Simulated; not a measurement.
**A plane-wave run on NaHO**

input.yaml

```yaml
crystal:
  lattice:
    - [3.396494, 0.0, 0.0]
    - [0.0, 3.498033, 0.0]
    - [1.295125, 0.0, 5.804958]
  atoms:
    - { symbol: O, position: [0.164, 0.25, 0.236] }
    - { symbol: O, position: [0.836, 0.75, 0.764] }
    - { symbol: H, position: [0.073, 0.25, 0.389] }
    - { symbol: H, position: [0.927, 0.75, 0.611] }
    - { symbol: Na, position: [0.32, 0.25, 0.821] }
    - { symbol: Na, position: [0.68, 0.75, 0.179] }
  symmetry: { tolerance: 0.0003 }
kpoints:
  mp_grid: { grid: [8, 7, 5], shift: [0, 0, 0] }
  band_path:
    path:
      - [0.0, 0.0, 0.0]
      - [0.0, -0.5, 0.0]
      - [0.0, -0.5, 0.5]
      - [0.0, 0.0, 0.5]
      - [0.0, 0.0, 0.0]
      - [0.5, 0.0, 0.5]
      - [0.5, -0.5, 0.5]
      - [0.0, -0.5, 0.0]
      - [0.5, -0.5, 0.0]
      - [0.5, 0.0, 0.0]
      - [0.0, 0.0, 0.0]
    npoints: 6
magnetization:
  spin_polarized: false
scf:
  occupations: { method: fermi_dirac, width: 0.0264 }
  lower_state_search: "off"
  max_iter: 200
hamiltonian:
  pseudopotentials: { kind: paw }
  xc: pbe
basis:
  ecutwfc: 420
  fft_grid_basis: typed
output:
  forces: true
  stress: true
  eigenvalues: true
  bader: true
  populations: true
  elf: true
  write_potential: true
  volumetric_format: npy
  dos:
    e_range: [-12, 8]
    de: 0.05
    projected: { site_lists: { H: [H], Na: [Na], O: [O] } }
checkpoint:
  read: saved_state
```

The saved state is an earlier solution for the same cell, perhaps on another mesh. 

Parts of the output:

```
Pseudopotentials: kind: paw
Pseudopotential: O, paw, valence charge 6, recommended cutoff 420 eV (normal), O.paw
Pseudopotential: H, paw, valence charge 1, recommended cutoff 420 eV (normal), H.paw
Pseudopotential: Na, paw, valence charge 9, recommended cutoff 420 eV (normal), Na.paw
Functional definition: PBE
  exchange = pbe_x(kappa = kappa, mu = beta*pi^2/3)
  correlation = pbe_c(beta = beta)
Crystal: 6 atoms, lattice volume = 68.969 Å³
Basis set: ecut = 420 eV, 1359 PW (Γ), exchange–correlation on 48×48×80 points (8 copies of the dense FFT grid, shifted against one another)
Bands: 22, of which v1, the nominal top of the filled ones, is band 16 counted from 1 (15 counted from 0)
Symmetry: 4 space group operations
Space group: P21/m (ITA 11), of the structure as read, at distance tolerance 1.2e-3 Å
k-points: 84 of 280
Initial density: read from a saved state, or passed on in memory by an earlier SCF of this step, an earlier step, the calling program or the single point that the run made first
Functional: x = pbe(κ = 0.804, μ = 0.2195), c = pbe(β = 0.0667)
SCF iter   1: F=—  Δρ=5.06e-4  dr2=5.84e-5
SCF iter   2: F=—  Δρ=2.61e-4  dr2=1.33e-5
SCF iter   3: F=—  Δρ=1.00e-4  dr2=4.91e-6
SCF iter   4: F=—  Δρ=2.69e-5  dr2=3.99e-7
SCF iter   5: F=-4142.0748 eV  Δρ=4.99e-6  dr2=8.32e-9
Free energy (F): -4142.0748 eV
Harris-Foulkes:  -4142.0748 eV  (|F-HF|=3.67e-8)
Internal energy: -4142.0748 eV  (E = F + TS)
E sigma→0 (E₀):  -4142.0748 eV
Fermi energy:    2.8771 eV
--- Per-component energies (eV) ---
  E_band       = -500.1646
  E_kinetic    = 626.1920
  E_local      = -3490.3491  (includes V_loc(G=0)·N_el)
  E_nonlocal   = 331.3612
  E_hartree    = 1250.3987
  E_xc         = -245.7519
  E_vxc        = -314.4286  (∫ρ·V_xc dr)
  E_paw        = -844.7976  (= ΣΔE_a)
  E_vpaw       = -153.7404  (= ΣTr[D̂ρ^β])
  E_aug_tail   = 0.0019  (compensation charges beyond the density's cutoff)
  E_ewald      = -1769.1301
  E_smearing   =  0.0000  (= −TS)
--- Forces (eV/Å), atoms counted from 1 ---
  atom   1  O      0.5939     0.0000    -4.7601
  atom   2  O     -0.5939     0.0000     4.7601
  atom   3  H     -0.5860     0.0000     4.6224
  atom   4  H      0.5860     0.0000    -4.6224
  atom   5  Na     0.0156     0.0000     0.1081
  atom   6  Na    -0.0156     0.0000    -0.1081
--- Stress (GPa, compression-positive) ---
        0.4490       0.0000      -1.9883
        0.0000      -1.7093       0.0000
       -1.9883       0.0000      17.8911
  P = ⅓ Tr σ = 5.5436 GPa (55.436 kbar)
--- Bader charges: 6 sites ---
  site symbol  charge [e]  shift [e]
     0      O     -1.3736     0.0055
     1      O     -1.3736     0.0055
     2      H      0.5108     0.0051
     3      H      0.5108     0.0051
     4     Na      0.8628     0.0004
     5     Na      0.8628     0.0004
```

Origin: a database entry at a rescaled volume. Caveats: forces this large suggest misplaced atoms in the database entry; atoms or cell far from equilibrium.

The run behind this (6 atoms in its input) took 67 s (wall time) on one thread (processor not recorded). The program was a development build.
